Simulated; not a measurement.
Ga2AsP under changes of volume

One of the cells (21.461 Å³/atom); the others are scaled copies at fixed shape and fractional positions:

```xyz
4
Lattice="1.9651 1.1346 6.4173 -1.9651 1.1346 6.4173 0.0000 -2.2691 6.4173" Properties=species:S:1:pos:R:3 pbc="T T T"
As    0.0000    0.0000   16.8466
Ga    0.0000    0.0000    9.5779
Ga    0.0000    0.0000    0.0471
P     0.0000    0.0000    7.2190
```

The cell comes from a database or a generator and needn't be the stable form of this composition.

| Quantity | Value |
| --- | --- |
| Program | unnamed code |
| Functional | LDA |
| Potentials or basis | built-in PAW |
| Cutoff | 420 eV (not typed: the program's choice for these potentials) |
| k mesh | 8 × 8 × 8 |
| Occupations | fermi-dirac, width 0.05 eV |
| Spin | no spin polarisation |

| volume (Å³/atom) | energy over the lowest point (meV/atom) | pressure (GPa) | gap on the mesh (eV) | largest force (eV/Å) |
| --- | --- | --- | --- | --- |
| 20.174 | 4.11 | 2.5 | 1.16 | 0.057 |
| 20.603 | 0.00 | 0.6 | 1.08 | 0.038 |
| 21.032 | 0.62 | -1.0 | 0.94 | 0.021 |
| 21.461 | 5.46 | -2.5 | 0.80 | 0.009 |
| 21.890 | ? | ? | ? | ? |
| 22.320 | 26.00 | -5.0 | 0.51 | 0.023 |
| 22.749 | 40.91 | -6.1 | 0.37 | 0.035 |

Q: What does the run at 21.890 Å³/atom give?

A: Energy over the lowest point 14.06 meV/atom; pressure -3.9 GPa; gap on the mesh 0.65 eV; largest force 0.013 eV/Å.

Worked out: A Birch-Murnaghan fit of order 3 (a polynomial in V^(-2/3)) to the other rows has its minimum at 20.76 Å³/atom with B0 = V·E''(V) = 82 GPa and B' = 4.6 at fixed shape and positions, which overstates the stiffness. It gives 14.04 meV/atom at 21.890 Å³/atom, against the run's 14.06, and -dE/dV = -3.9 GPa, against -3.9. A parabola through the other rows of the gap, of slope -7.37 eV per unit of ln V there, gives 0.67 eV, against the run's 0.65.

Energies are extrapolated to zero smearing.

Caveats: the PAW data sets come from PBE, with cores solved anew for the run's functional, which leaves a small shift of forces and pressure.

A mesh can miss the band edges. Spin-orbit coupling on As, Ga is left out.

Cost: 7 timed runs behind this (LDA single point; inputs of 4 atoms) took 7.4 to 13 s of wall time each (median 8.7 s), on one thread of Intel Xeon at 2.3 GHz. Launch command: `dft run input.yaml --threads 1 --pin off --max-ram 3584MiB --backend cpu --events-out ev --progress --plain --runs-dir out`. The hosts were shared, so the times are rough. The program was a development build.
